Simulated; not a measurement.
# RuB2 (B2Ru-type): a single-point run

Wanted: a converged single-point run for RuB2 (B2Ru-type), and a check of what comes out. The structure is shown as the input types it.

Computed with an electronic-structure code (DFT r2SCAN, scalar-relativistic, plane waves, PAW, unless a step's input says otherwise).

1 further run of the same task is left out (it didn't finish). Runs told in other sessions of the task aren't counted.

**1. The starting structure**

The structure is orthorhombic, space group Pmmn (No. 59). Conventional cell: a = 2.868 Å, b = 4.644 Å, c = 4.038 Å, α = 90.00°, β = 90.00°, γ = 90.00°. Around B (site symmetry m) lie 3 B at 1.82 to 1.88 Å and 4 Ru at 2.16 to 2.27 Å. Ru (site symmetry mm2) is surrounded by 8 B at 2.16 to 2.27 Å.

As a file:

```cif
data_structure
_symmetry_space_group_name_H-M 'P 1'
_symmetry_Int_Tables_number 1
_cell_length_a 2.8677
_cell_length_b 4.6439
_cell_length_c 4.0382
_cell_angle_alpha 90.000
_cell_angle_beta 90.000
_cell_angle_gamma 90.000
_cell_volume 53.78
loop_
_atom_site_label
_atom_site_type_symbol
_atom_site_fract_x
_atom_site_fract_y
_atom_site_fract_z
_atom_site_occupancy
B1 B 0.00000 0.80437 0.36238 1
B2 B 0.00000 0.19563 0.36238 1
B3 B 0.50000 0.30437 0.63762 1
B4 B 0.50000 0.69563 0.63762 1
Ru1 Ru 0.00000 0.00000 0.84649 1
Ru2 Ru 0.50000 0.50000 0.15351 1
```

**2. The calculation**

input.yaml

```yaml
crystal:
  lattice:
    - [2.8677124096, 0.0, 0.0]
    - [0.0, 4.6438557951, 0.0]
    - [0.0, 0.0, 4.0382166839]
  atoms:
    - { symbol: B, position: [0.0, 0.8043716385, 0.3623765787] }
    - { symbol: B, position: [0.0, 0.1956283615, 0.3623765787] }
    - { symbol: B, position: [0.5, 0.3043716385, 0.6376234213] }
    - { symbol: B, position: [0.5, 0.6956283615, 0.6376234213] }
    - { symbol: Ru, position: [0.0, 0.0, 0.8464944237] }
    - { symbol: Ru, position: [0.5, 0.5, 0.1535055763] }
basis:
  ecutwfc: 500
  ecutrho_ratio: 4
kpoints:
  mp_grid: { grid: [10, 6, 8] }
hamiltonian:
  xc: r2scan
scf:
  occupations: { method: gaussian, width: 0.05 }
  max_iter: 100
output:
  forces: true
  stress: true
magnetization:
  spin_polarized: [1, 2]
```

Run with:

```sh
$ dft run input.yaml --threads 4 --pin off --max-ram 7168MiB --backend cpu --events-out ev --progress --plain --runs-dir out
```

The log of the run:

```text
Error: YAML parse error: error: line 27 column 19: expected string scalar
  --> <input>:27:19
   |
25 |   stress: true
26 | magnetization:
27 |   spin_polarized: [1, 2]
   |                   ^ expected string scalar
```

It took 0.02 s on 4 threads of Arm Neoverse V2, shared host; peak memory 0.022 GiB.

**3. What went wrong**

Nothing was computed: the input was turned down at the start. The line that matters: «line 27 column 19: expected string scalar»

The suspect setting: magnetization.spin_polarized is [1, 2]. A value is not one that its key takes.

Fix: delete magnetization.spin_polarized (the default then holds).

**4. Second try**

Other changes include scf.max_iter, kpoints.band_path, scf.n_extra_bands, output requests.

input.yaml, as its differences from that of step 2:

```diff
@@ -17,2 +17,9 @@
   mp_grid: { grid: [10, 6, 8] }
+  band_path:
+    path:
+      - [[0.0, 0.0, 0.0], [0.5, 0.0, 0.0], [0.5, 0.5, 0.0], [0.0, 0.5, 0.0], [0.0, 0.0, 0.0], [0.0, 0.0, 0.5], [0.5, 0.0, 0.5], [0.5, 0.5, 0.5], [0.0, 0.5, 0.5], [0.0, 0.0, 0.5]]
+      - [[0.5, 0.0, 0.0], [0.5, 0.0, 0.5]]
+      - [[0.0, 0.5, 0.0], [0.0, 0.5, 0.5]]
+      - [[0.5, 0.5, 0.0], [0.5, 0.5, 0.5]]
+    npoints: 14
 hamiltonian:
@@ -21,3 +28,3 @@
   occupations: { method: gaussian, width: 0.05 }
-  max_iter: 100
+  n_extra_bands: 19
 output:
@@ -25,3 +32,9 @@
   stress: true
-magnetization:
-  spin_polarized: [1, 2]
+  eigenvalues: true
+  populations: true
+  dos: { projected: true, de: 0.02, nscf_kmesh: { grid: [15, 9, 12] } }
+  bader: true
+  write_density: true
+  write_potential: true
+  elf: true
+  volumetric_format: npy
```

Run with:

```sh
$ dft run input.yaml --threads 4 --pin off --max-ram 7168MiB --backend cpu --events-out ev --progress --plain --runs-dir out
```

Excerpt of the output:

```text
[...]
Basis set: ecut = 500 eV, 1365 PW (Γ), exchange–correlation on 96×144×120 points (64 copies of the dense FFT grid, shifted against one another)
[...]
k-points: 120 of 480
[...]
SCF iter   1: F=—  HF=-12409.380359 eV  |F-HF|=—  |Δ(HF+E_count)|=         —  Δρ=1.22e-2  dr2=6.46e-2  dr2_τ=4.26e-1  ethr=1.77e-3  ⟨swp⟩=5.9  Hψ=22326  notcnv=0  defer=310
preconditioner: auto → Kerker (q_TF=auto, 2.639 Å⁻¹)  [metal: Δε(μ)=0.021 eV  Ē_g=15.509 eV  σ=0.050 eV  W_gap=0.23  n_scr=14 (ndim 8)  ℏωp=26.8 eV  f_vac=0.000  D(μ)=1.23/eV (n_scr^D=4)]
SCF iter   2: F=—  HF=-12409.496360 eV  |F-HF|=—  |Δ(HF+E_count)|=   1.16e-1  Δρ=6.92e-3  dr2=1.13e-2  dr2_τ=1.44e-3  ethr=1.47e-4  ⟨swp⟩=2.0  Hψ=8265  notcnv=0  defer=1575
[...]
SCF iter   6: F=—  HF=-12409.497585 eV  |F-HF|=—  |Δ(HF+E_count)|=   2.34e-6  Δρ=2.22e-5  dr2=1.92e-7  dr2_τ=3.69e-8  ethr=1.40e-8  ⟨swp⟩=2.0  Hψ=4906  notcnv=0  defer=1575
SCF iter   7: F=-12409.497585 eV  HF=-12409.497585 eV  |F-HF|=5.55e-9  |Δ(HF+E_count)|=   9.40e-8  Δρ=6.86e-6  dr2=2.22e-8  dr2_τ=1.50e-9  ethr=2.27e-10  ⟨swp⟩=14.3  Hψ=36276  notcnv=0
[...]
SCF converged after 7 iterations
Free energy (F): -12409.497585 eV
[...]
E sigma→0 (E₀):  -12409.496529 eV
[...]
Fermi energy:    17.721570 eV
[...]
  P = ⅓ Tr σ = -0.0067 GPa (-0.067 kbar)
[...]
```

Wall time 32 s (4 threads of Arm Neoverse V2, shared host); peak memory 0.77 GiB.

Density in a lattice plane of the grid's cell (edges 4.64 and 4.04 Å, at 0.000 of the third edge), which holds B and Ru.

Ten even steps from '0' (0.08 e/Å³) to '9' (9.92 e/Å³):
```
775310000000000000001357
997410000000000000001479
998520000000000000002589
986310000000000000001368
653200000000000000000235
221000000000000000000012
000000000000000000000000
000000000000000000000000
000000000000000000000000
000000000000000000000000
000000000000000000000000
000000000000000000000000
000000000000000000000000
000000000000000000000000
000000000000000000000000
000000000000000000000000
110000000000000000000001
432100000000000000000123
```
Columns run along the first of these edges and rows up along the second, over one cell in 24 and 18 even steps from the bottom left corner. Atoms in the plane (fractional): B at (0.80, 0.36), B at (0.20, 0.36), Ru at (0.00, 0.85).

ELF in the same plane.

Values, 10 rows by 12 columns:
```
0.37 0.66 0.54 0.22 0.19 0.15 0.14 0.15 0.19 0.22 0.54 0.66
0.33 0.64 0.52 0.23 0.19 0.10 0.06 0.10 0.19 0.23 0.52 0.64
0.62 0.49 0.26 0.30 0.24 0.07 0.03 0.07 0.24 0.30 0.26 0.49
0.27 0.29 0.46 0.54 0.34 0.09 0.03 0.09 0.34 0.54 0.46 0.29
0.61 0.64 0.53 0.47 0.41 0.17 0.06 0.17 0.41 0.47 0.53 0.64
0.82 0.60 0.03 0.06 0.44 0.34 0.17 0.34 0.44 0.06 0.03 0.60
0.86 0.69 0.10 0.20 0.62 0.45 0.27 0.45 0.62 0.20 0.10 0.69
0.70 0.73 0.66 0.67 0.63 0.40 0.30 0.40 0.63 0.67 0.66 0.73
0.26 0.27 0.41 0.53 0.43 0.32 0.31 0.32 0.43 0.53 0.41 0.27
0.62 0.51 0.23 0.23 0.26 0.23 0.25 0.23 0.26 0.23 0.23 0.51
```
Columns run along the first of these edges and rows up along the second, over one cell in 12 and 10 even steps from the bottom left corner. Atoms in the plane (fractional): B at (0.80, 0.36), B at (0.20, 0.36), Ru at (0.00, 0.85).

Both are smooth fields of the valence electrons: close to the nuclei they are not physical.

Maxima of ELF outside the ion cores: 0.86 on the B–B line, 0.9 Å from B; 0.69 beside B, off the lines to its neighbours, 0.7 Å from B.

**5. Summary of results**

| quantity | value |
| --- | --- |
| first try | refused |
| cause | value of the wrong kind |
| second try | converged, 7 SCF cycles |
| energy (zero set by the potentials) | -12409.4976 eV |
| pressure | -0.01 GPa |
| gap on the mesh | none (metal on this mesh) |
| largest force | 0.005 eV/Å |

The second try converges in 7 SCF cycles. The largest force in the second run is 0.005 eV/Å, so the atoms are close to their relaxed places. The reference leaves spin out although Ru can carry a moment, so its state need not be the lowest.
